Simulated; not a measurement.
# Gallium, alpha-Ga (Cmce) under LDA: from relaxation to bulk modulus

The plan for gallium in the alpha-Ga (Cmce) structure: relax it, solve it on a dense k-mesh, switch on spin-orbit coupling, then scale the cell to 7 volumes from 88 to 112 % of the relaxed one and try a fit of the equation of state. The k-meshes are 8×8×7 for the relaxation; 11×11×10 for the dense run; 8×8×7 for spin-orbit coupling; 11×11×10 for the volumes. It starts from a deposited cell (COD).

Method: DFT LDA (PW92), plane waves (420 eV) with PAW, scalar-relativistic; PBE-made PAW files.

**What is known from experiment.**

The phase meant is orthorhombic α-Ga, space group $Cmce$, stable at ambient pressure up to melting near $30\,^\circ\mathrm{C}$. All values come from reference works and serve as general checks, not fine tests.

The density of the solid is given as $5.91\ \mathrm{g\,cm^{-3}}$ [9], and the specific gravity at $20\,^\circ\mathrm{C}$ as $5.91$ [10]. The compressibility, $20\times10^{-13}\ \mathrm{cm^2\,dyn^{-1}}$ [11], corresponds to a bulk modulus of $50$ GPa, somewhat below the usual value of about $57$ GPa.

The cohesive energy is $64.8\ \mathrm{kcal\,mol^{-1}}$ [6]. The atomization enthalpy at $298.15$ K, $273.6\ \mathrm{kJ\,mol^{-1}}$ [5], is higher by between $2$ and $3\ \mathrm{kJ\,mol^{-1}}$ and includes thermal terms. The enthalpy of fusion, $80.12\ \mathrm{kJ\,kg^{-1}}$ [8], tests a model of the liquid as much as one of the crystal.

The Debye temperature is $325$ K [3]. The electronic specific heat coefficient is $0.60$ [3] or, for the normal state, $0.596\ \mathrm{mJ\,mol^{-1}\,K^{-2}}$ [7], the same within rounding. The superconducting transition is put at $1.08$ K [2], $1.083$ K [3] and $1.091$ K [4]; other forms of gallium, such as β-Ga and amorphous films, have transitions several kelvin higher.

Nuclear quadrupole resonance at $4.2$ K gives a $^{69}\mathrm{Ga}$ frequency of $11.3122$ MHz [1], a coupling $e^2Qq$ of $22.5$ MHz [1] and an asymmetry parameter of $17.9\,\%$ [1]. For spin $3/2$ the frequency follows from the other two, so these are not three independent tests. A computed field gradient must first be converted with the nuclear quadrupole moment, and only its magnitude compared.

The Ga $3d$ binding energy from X-ray photoemission is $18.5$ eV [12], on an older energy calibration. It is an electron removal energy, which a Kohn–Sham eigenvalue does not strictly represent.

Relative to a static calculation, zero-point motion lowers the cohesive energy by roughly $3\ \mathrm{kJ\,mol^{-1}}$, thermal expansion lowers the room-temperature density by roughly $1\,\%$, and electron–phonon coupling raises the electronic specific heat above its band value.

Sources

[1] a printed reference work, on nuclear quadrupole resonance data for metal compounds
[2] a printed reference work, on disorder dependence of superconducting transition temperatures
[3] a printed reference work, on magnetic transitions and superconducting properties of elements
[4] a printed reference work, on superconducting critical temperatures of elements and compounds
[5] a printed reference work, on atomization energies and heats of formation in teaching
[6] a printed reference work, on crystal bonding, cohesive energies and elasticity of elements
[7] a printed reference work, on thermodynamics and critical parameters of elemental superconductors
[8] a printed reference work, on heat storage materials for electronics cooling
[9] a printed reference work, on physical properties of inorganic compounds, iron to mercury
[10] a printed reference work, on cast iron grades and physical properties of metals
[11] a printed reference work, on pseudopotential theory of cohesion in simple metals
[12] a printed reference work, on photoelectron spectroscopy chemical shifts of metals and oxides

The runs below aren't set against these values.

### Step 1. The starting structure

The structure is orthorhombic, space group Cmce (No. 64). The conventional cell has a = 4.523 Å, b = 7.661 Å, c = 4.524 Å, α = 90.00°, β = 90.00°, γ = 90.00°. Ga (site symmetry m) has 7 Ga at 2.48 to 2.79 Å as nearest neighbours.

As a file:

```cif
data_structure
_symmetry_space_group_name_H-M 'Cmce'
_symmetry_Int_Tables_number 64
_cell_length_a 4.5230
_cell_length_b 7.6610
_cell_length_c 4.5240
_cell_angle_alpha 90.000
_cell_angle_beta 90.000
_cell_angle_gamma 90.000
_cell_volume 156.76
loop_
_atom_site_label
_atom_site_type_symbol
_atom_site_symmetry_multiplicity
_atom_site_Wyckoff_symbol
_atom_site_fract_x
_atom_site_fract_y
_atom_site_fract_z
_atom_site_occupancy
Ga1 Ga 8 f 0.50000 0.65490 0.08100 1
```

### Step 2. Relaxation of the cell

Input file input.yaml:

```yaml
crystal:
  lattice:
    - [2.2615, -3.8305, 0.0]
    - [2.2615, 3.8305, 0.0]
    - [0.0, 0.0, 4.524]
  atoms:
    - { symbol: Ga, position: [0.8451, 0.1549, 0.081] }
    - { symbol: Ga, position: [0.6549, 0.3451, 0.581] }
    - { symbol: Ga, position: [0.1549, 0.8451, 0.919] }
    - { symbol: Ga, position: [0.3451, 0.6549, 0.419] }
hamiltonian:
  xc: lda
  pseudopotentials:
    kind: paw
    paw:
      Ga: "pseudopotentials/Ga.paw"
basis:
  ecutwfc: 420
  fft_grid_basis: typed
kpoints:
  mp_grid: { grid: [8, 8, 7], shift: [0, 0, 0] }
magnetization:
  spin_polarized: false
scf:
  occupations: { method: fermi_dirac, width: 0.1 }
relax:
  max_steps: 60
  f_tol: 0.01
  cell: {}
```

Output (excerpt; [...] marks lines left out):

```text
Warning: <dir> the record states the generating functional pbe (its physics header spells it `PBE`), which answers neither for hamiltonian.xc's functional nor for the lda family's — results may be inconsistent (PPs are generated against a specific XC)
[...]
Pseudopotentials: kind: paw
Pseudopotential: Ga, paw, valence charge 13, recommended cutoff 420 eV (normal), <dir>
Functional definition: SPW92
[...]
Crystal: 4 atoms, lattice volume = 78.380 Å³
Basis set: ecut = 420 eV, 1517 PW (Γ)
Bands: 32, of which v1, the nominal top of the filled ones, is band 26 counted from 1 (25 counted from 0)
Symmetry: 8 space group operations
Space group: Cmce (ITA 64), of the structure as read, at distance tolerance 4.3e-5 Å
k-points: 84 of 448
[...]
SCF iter   1: F=—  HF=-14827.871412 eV  |F-HF|=—  |Δ(HF+E_count)|=         —  Δρ=5.46e-3  dr2=8.54e-3  ethr=1.77e-3  ⟨swp⟩=5.6  Hψ=10067  notcnv=0
[...]
relax step   1: F+E_penalty+E_count = -14827.86705012 eV  Δ(F+E_penalty+E_count) = +0.000e0 eV  max|allowed force component| = 1.354e-1 eV/Å  Δτ_max = 0.0000 Å  P = -3.640 GPa  Ω = 78.380 Å³  (8 SCF iters, dr2 threshold 1.00e-7 eV, accepted)
[...]
relax step   6: F+E_penalty+E_count = -14827.93186166 eV  Δ(F+E_penalty+E_count) = -4.215e-5 eV  max|allowed force component| = 1.580e-3 eV/Å  Δτ_max = 0.0011 Å  P = -0.003 GPa  Ω = 73.447 Å³  energy of the carried Pulay correction = +8.188e-4 eV  (4 SCF iters, dr2 threshold 3.06e-8 eV, accepted)
[...]
relax step   7: F+E_penalty+E_count = -14827.93104211 eV  Δ(F+E_penalty+E_count) = +8.196e-4 eV  max|allowed force component| = 1.526e-3 eV/Å  Δτ_max = 0.0000 Å  P = -0.003 GPa  Ω = 73.447 Å³  stress off target by 8.36e-3 GPa  SCF on the basis re-selected at this cell (its energy is not [...]
SCF converged after 7 iterations
Free energy (F): -14827.931042 eV
[...]
E sigma→0 (E₀):  -14827.915992 eV
Entropy (-TS):   -0.030100 eV (-7.525 meV/atom)
Fermi energy:    9.552332 eV
[...]
--- Forces (eV/Å), atoms counted from 1 ---
  atom   1  Ga    -0.00000000    -0.00152602    -0.00103398
  atom   2  Ga    -0.00000000     0.00152602    -0.00103398
  atom   3  Ga     0.00000000     0.00152602     0.00103398
  atom   4  Ga     0.00000000    -0.00152602     0.00103398
[...]
--- Stress (GPa, compression-positive) ---
       -0.000290       0.000000       0.000000
        0.000000       0.000547       0.000000
        0.000000       0.000000      -0.008362
  P = ⅓ Tr σ = -0.0027 GPa (-0.027 kbar)
--- Relaxed structure (6 steps of the walk, 6 accepted, 1 SCFs on fresh bases) ---
  F+E_penalty+E_count = -14827.93104211 eV   max|allowed force component| = 1.526e-3 eV/Å   (the final SCF, on the basis selected at the relaxed cell)
  cell:  # Å, volume = 73.4469 Å³
    - [2.2178908183906922, -3.7419137515065053, 2.4226211330865814e-33]
    - [2.2178908183906922, 3.7419137515065053, -5.679379261906115e-33]
    - [-3.25747817262427e-33, -4.784421066041895e-33, 4.42496281405175]
  atoms:
    - { symbol: Ga, position: [0.8443628361748117, 0.15563716382518827, 0.0859373135873413] }
    - { symbol: Ga, position: [0.6556371638251883, 0.34436283617481167, 0.5859373135873415] }
    - { symbol: Ga, position: [0.15563716382518827, 0.8443628361748117, 0.9140626864126592] }
    - { symbol: Ga, position: [0.34436283617481167, 0.6556371638251883, 0.4140626864126588] }
```

It took 96 s on 1 thread of an x86-64 CPU, shared host; peak memory 0.66 GiB.

Step by step:

```
step  energy change (meV/atom)  largest force (eV/Å)  pressure (GPa)  volume (Å³/atom)
   1                      0.00                0.1354           -3.64            19.595
   2                    -15.52                0.0649           -0.51            18.513
   3                    -16.10                0.0195            0.08            18.339
   4                    -16.19                0.0085            0.03            18.352
   5                    -16.19                0.0047           -0.02            18.364
   6                    -16.20                0.0016            0.00            18.362
   7                    -16.00                0.0015            0.00            18.362
```

Steps that repeat a cell are solved on a basis chosen anew, so their changes of energy are no gain of the relaxation.

The cell of the run, before and after:

|  | before | after | change |
| --- | --- | --- | --- |
| a (Å) | 4.448 | 4.350 | -2.2 % |
| b (Å) | 4.448 | 4.350 | -2.2 % |
| c (Å) | 4.524 | 4.425 | -2.2 % |
| γ (°) | 118.89 | 118.69 | -0.2 % |
| volume (Å³/atom) | 19.595 | 18.362 | -6.3 % |
| shortest distance (Å) | 2.484 | 2.451 | -1.3 % |
| space group (spins left aside) | Cmce | Cmce | same |

### Step 3. Single point on a dense mesh

Input file input.yaml:

```yaml
crystal:
  lattice:
    - [2.2178908184, -3.7419137515, 0.0]
    - [2.2178908184, 3.7419137515, 0.0]
    - [0.0, 0.0, 4.4249628141]
  atoms:
    - { symbol: Ga, position: [0.8443628362, 0.1556371638, 0.0859373136] }
    - { symbol: Ga, position: [0.6556371638, 0.3443628362, 0.5859373136] }
    - { symbol: Ga, position: [0.1556371638, 0.8443628362, 0.9140626864] }
    - { symbol: Ga, position: [0.3443628362, 0.6556371638, 0.4140626864] }
hamiltonian:
  xc: lda
  pseudopotentials:
    kind: paw
    paw:
      Ga: "pseudopotentials/Ga.paw"
basis:
  ecutwfc: 420
  fft_grid_basis: typed
kpoints:
  mp_grid: { grid: [11, 11, 10], shift: [0, 0, 0] }
magnetization:
  spin_polarized: false
scf:
  occupations: { method: fermi_dirac, width: 0.1 }
```

Output (excerpt; [...] marks lines left out):

```text
Warning: <dir> the record states the generating functional pbe (its physics header spells it `PBE`), which answers neither for hamiltonian.xc's functional nor for the lda family's — results may be inconsistent (PPs are generated against a specific XC)
[...]
[... 3 set-up lines as earlier in the session ...]
[...]
Crystal: 4 atoms, lattice volume = 73.447 Å³
Basis set: ecut = 420 eV, 1477 PW (Γ)
Bands: 30, of which v1, the nominal top of the filled ones, is band 26 counted from 1 (25 counted from 0)
[... 1 set-up line as earlier in the session ...]
Space group: Cmce (ITA 64), of the structure as read, at distance tolerance 4.2e-5 Å
k-points: 216 of 1210
[...]
SCF iter   1: F=—  HF=-14827.941489 eV  |F-HF|=—  |Δ(HF+E_count)|=         —  Δρ=5.84e-3  dr2=8.36e-3  ethr=1.77e-3  ⟨swp⟩=5.5  Hψ=23418  notcnv=0
[...]
SCF iter   7: F=-14827.938197 eV  HF=-14827.938197 eV  |F-HF|=4.61e-9  |Δ(HF+E_count)|=   1.04e-8  Δρ=3.54e-6  dr2=1.33e-8  ethr=1.92e-10  ⟨swp⟩=3.0  Hψ=17320  notcnv=0
[...]
SCF converged after 7 iterations
Free energy (F): -14827.938197 eV
[...]
E sigma→0 (E₀):  -14827.925174 eV
Entropy (-TS):   -0.026045 eV (-6.511 meV/atom)
Fermi energy:    9.503603 eV
[...]
```

Run time: 46 s. Hardware: 1 thread of an x86-64 CPU, shared host; peak memory 0.77 GiB.

### Step 4. Spin-orbit coupling switched on

input.yaml, as its differences from that of step 3:

```diff
@@ -13,3 +13,3 @@
   pseudopotentials:
-    kind: paw
+    kind: paw_fr
     paw:
@@ -20,5 +20,6 @@
 kpoints:
-  mp_grid: { grid: [11, 11, 10], shift: [0, 0, 0] }
+  mp_grid: { grid: [8, 8, 7], shift: [0, 0, 0] }
 magnetization:
-  spin_polarized: false
+  noncollinear: true
+  spin_orbit: true
 scf:
```

Output (excerpt; [...] marks lines left out):

```text
Warning: <dir> the record states the generating functional pbe (its physics header spells it `PBE`), which answers neither for hamiltonian.xc's functional nor for the lda family's — results may be inconsistent (PPs are generated against a specific XC)
[...]
Pseudopotentials: kind: paw_fr
Pseudopotential: Ga, paw_fr, valence charge 13, recommended cutoff 420 eV (normal), <dir>
[... 1 set-up line as earlier in the session ...]
[...]
non-collinear run that drives no moment, with spin-orbit: no starting moment large enough to seed its density (crystal.atoms[].spin), no starting occupations that ask for one, no magnetisation constraint and no magnetic field, so the semilocal B_xc is pinned to zero
Crystal: 4 atoms, lattice volume = 73.447 Å³
Basis set: ecut = 420 eV, 1477 PW (Γ)
Bands: 64, of which v1, the nominal top of the filled ones, is band 52 counted from 1 (51 counted from 0)
Symmetry: 8 space group operations + 8 with time reversal
[...]
spin=Noncollinear: Kerker preconditioning applied to the charge; magnetization (m_x, m_y, m_z) channels mix plain (no charge-response kernel on spin).
[...]
SCF iter   8: F=-14828.225808 eV  HF=-14828.225808 eV  |F-HF|=4.70e-9  |Δ(HF+E_count)|=   5.43e-7  Δρ=8.17e-6  dr2=3.80e-8  dr2_m=0.00e0 (ungated)  ethr=1.92e-10  |M|=0.00e0 ∫|m|=0.00e0 μB  |m|>n=0.0e0 m-floor=0.0e0 τ_xc=0.0e0  ⟨swp⟩=3.0  Hψ=6673  notcnv=0
[...]
SCF converged after 8 iterations
Magnetization: |M| = 0.0000 μB,  M = (+0.0000, +0.0000, +0.0000) μB
Absolute magnetization: 0.0000 μB (∫|m|)
  site 0: m = (+0.0000, +0.0000, +0.0000) μB, |m| = 0.0000 μB  (R = 1.01 Å)
  site 1: m = (+0.0000, +0.0000, +0.0000) μB, |m| = 0.0000 μB  (R = 1.01 Å)
  site 2: m = (+0.0000, +0.0000, +0.0000) μB, |m| = 0.0000 μB  (R = 1.01 Å)
  site 3: m = (+0.0000, +0.0000, +0.0000) μB, |m| = 0.0000 μB  (R = 1.01 Å)
Free energy (F): -14828.225808 eV
[...]
E sigma→0 (E₀):  -14828.210798 eV
Entropy (-TS):   -0.030021 eV (-7.505 meV/atom)
Fermi energy:    9.550221 eV
[...]
```

Wall time 69 s (1 thread of an x86-64 CPU, shared host); peak memory 0.94 GiB.

Side by side:

```
                          scalar-relativistic      with spin-orbit coupling
         k-mesh                      11×11×10                         8×8×7
gap on the mesh  none (levels filled in part)  none (levels filled in part)
```

The meshes differ, so small differences between the columns need not come from spin-orbit coupling.

### Step 5. Equation of state: 88 %

Input file input.yaml:

```yaml
crystal:
  lattice:
    - [2.1253692216, -3.5858159705, 0.0]
    - [2.1253692216, 3.5858159705, 0.0]
    - [0.0, 0.0, 4.2403709388]
  atoms:
    - { symbol: Ga, position: [0.8443628362, 0.1556371638, 0.0859373136] }
    - { symbol: Ga, position: [0.6556371638, 0.3443628362, 0.5859373136] }
    - { symbol: Ga, position: [0.1556371638, 0.8443628362, 0.9140626864] }
    - { symbol: Ga, position: [0.3443628362, 0.6556371638, 0.4140626864] }
hamiltonian:
  xc: lda
  pseudopotentials:
    kind: paw
    paw:
      Ga: "pseudopotentials/Ga.paw"
basis:
  ecutwfc: 420
  fft_grid_basis: typed
kpoints:
  mp_grid: { grid: [11, 11, 10], shift: [0, 0, 0] }
magnetization:
  spin_polarized: false
scf:
  occupations: { method: fermi_dirac, width: 0.1 }
output:
  stress: true
```

Output (excerpt; [...] marks lines left out):

```text
Warning: <dir> the record states the generating functional pbe (its physics header spells it `PBE`), which answers neither for hamiltonian.xc's functional nor for the lda family's — results may be inconsistent (PPs are generated against a specific XC)
[...]
[... 3 set-up lines as earlier in the session ...]
[...]
Crystal: 4 atoms, lattice volume = 64.633 Å³
Basis set: ecut = 420 eV, 1223 PW (Γ)
Bands: 30, of which v1, the nominal top of the filled ones, is band 26 counted from 1 (25 counted from 0)
[... 1 set-up line as earlier in the session ...]
Space group: Cmce (ITA 64), of the structure as read, at distance tolerance 4.0e-5 Å
k-points: 216 of 1210
[...]
SCF iter   1: F=—  HF=-14827.652591 eV  |F-HF|=—  |Δ(HF+E_count)|=         —  Δρ=5.91e-3  dr2=7.62e-3  ethr=1.77e-3  ⟨swp⟩=5.3  Hψ=23230  notcnv=0
[...]
SCF iter   7: F=-14827.648860 eV  HF=-14827.648860 eV  |F-HF|=2.52e-9  |Δ(HF+E_count)|=   1.20e-9  Δρ=3.50e-6  dr2=8.88e-9  ethr=1.92e-10  ⟨swp⟩=4.0  Hψ=24191  notcnv=0
[...]
SCF converged after 7 iterations
Free energy (F): -14827.648860 eV
[...]
E sigma→0 (E₀):  -14827.637336 eV
Entropy (-TS):   -0.023048 eV (-5.762 meV/atom)
Fermi energy:    11.356138 eV
[...]
--- Stress (GPa, compression-positive) ---
       11.108707       0.000000       0.000000
        0.000000      12.646242       0.000000
        0.000000       0.000000      11.994301
  P = ⅓ Tr σ = 11.9164 GPa (119.164 kbar)
```

Wall time 23 s (1 thread of an x86-64 CPU, shared host); peak memory 0.76 GiB.

### Step 6. Equation of state: 92 %

input.yaml, as its differences from that of step 5:

```diff
@@ -2,5 +2,5 @@
   lattice:
-    - [2.1253692216, -3.5858159705, 0.0]
-    - [2.1253692216, 3.5858159705, 0.0]
-    - [0.0, 0.0, 4.2403709388]
+    - [2.1570958277, -3.6393435034, 0.0]
+    - [2.1570958277, 3.6393435034, 0.0]
+    - [0.0, 0.0, 4.3036693894]
   atoms:
```

Output (excerpt; [...] marks lines left out):

```text
Warning: <dir> the record states the generating functional pbe (its physics header spells it `PBE`), which answers neither for hamiltonian.xc's functional nor for the lda family's — results may be inconsistent (PPs are generated against a specific XC)
[...]
[... 3 set-up lines as earlier in the session ...]
[...]
Crystal: 4 atoms, lattice volume = 67.571 Å³
Basis set: ecut = 420 eV, 1293 PW (Γ)
Bands: 30, of which v1, the nominal top of the filled ones, is band 26 counted from 1 (25 counted from 0)
[... 1 set-up line as earlier in the session ...]
Space group: Cmce (ITA 64), of the structure as read, at distance tolerance 4.1e-5 Å
k-points: 216 of 1210
[...]
SCF iter   1: F=—  HF=-14827.823590 eV  |F-HF|=—  |Δ(HF+E_count)|=         —  Δρ=5.88e-3  dr2=7.75e-3  ethr=1.77e-3  ⟨swp⟩=5.4  Hψ=23167  notcnv=0
[...]
SCF iter   7: F=-14827.820172 eV  HF=-14827.820172 eV  |F-HF|=3.33e-9  |Δ(HF+E_count)|=   8.55e-9  Δρ=3.44e-6  dr2=9.81e-9  ethr=1.92e-10  ⟨swp⟩=4.0  Hψ=24208  notcnv=0
[...]
SCF converged after 7 iterations
Free energy (F): -14827.820172 eV
[...]
E sigma→0 (E₀):  -14827.808217 eV
Entropy (-TS):   -0.023911 eV (-5.978 meV/atom)
Fermi energy:    10.683776 eV
[...]
--- Stress (GPa, compression-positive) ---
        6.514880       0.000000      -0.000000
        0.000000       7.408320       0.000000
       -0.000000       0.000000       6.976610
  P = ⅓ Tr σ = 6.9666 GPa (69.666 kbar)
```

Run time: 29 s. Hardware: 1 thread of an x86-64 CPU, shared host; peak memory 0.77 GiB.

### Step 7. Equation of state: 96 %

input.yaml, as its differences from that of step 6:

```diff
@@ -2,5 +2,5 @@
   lattice:
-    - [2.1570958277, -3.6393435034, 0.0]
-    - [2.1570958277, 3.6393435034, 0.0]
-    - [0.0, 0.0, 4.3036693894]
+    - [2.1879156463, -3.69134115, 0.0]
+    - [2.1879156463, 3.69134115, 0.0]
+    - [0.0, 0.0, 4.3651586882]
   atoms:
```

Output (excerpt; [...] marks lines left out):

```text
Warning: <dir> the record states the generating functional pbe (its physics header spells it `PBE`), which answers neither for hamiltonian.xc's functional nor for the lda family's — results may be inconsistent (PPs are generated against a specific XC)
[...]
[... 3 set-up lines as earlier in the session ...]
[...]
Crystal: 4 atoms, lattice volume = 70.509 Å³
Basis set: ecut = 420 eV, 1385 PW (Γ)
Bands: 30, of which v1, the nominal top of the filled ones, is band 26 counted from 1 (25 counted from 0)
[... 2 set-up lines as earlier in the session ...]
k-points: 216 of 1210
[...]
SCF iter   1: F=—  HF=-14827.914096 eV  |F-HF|=—  |Δ(HF+E_count)|=         —  Δρ=5.85e-3  dr2=8.01e-3  ethr=1.77e-3  ⟨swp⟩=5.4  Hψ=23148  notcnv=0
[...]
SCF iter   7: F=-14827.910805 eV  HF=-14827.910805 eV  |F-HF|=3.46e-9  |Δ(HF+E_count)|=  9.84e-10  Δρ=3.43e-6  dr2=1.09e-8  ethr=1.92e-10  ⟨swp⟩=4.0  Hψ=24263  notcnv=0
[...]
SCF converged after 7 iterations
Free energy (F): -14827.910805 eV
[...]
E sigma→0 (E₀):  -14827.898351 eV
Entropy (-TS):   -0.024908 eV (-6.227 meV/atom)
Fermi energy:    10.069135 eV
[...]
--- Stress (GPa, compression-positive) ---
        2.873847       0.000000       0.000000
        0.000000       3.300291       0.000000
        0.000000       0.000000       3.056925
  P = ⅓ Tr σ = 3.0770 GPa (30.770 kbar)
```

Wall time 28 s (1 thread of an x86-64 CPU, shared host); peak memory 0.77 GiB.

(Part 1 of 2 ends here.)
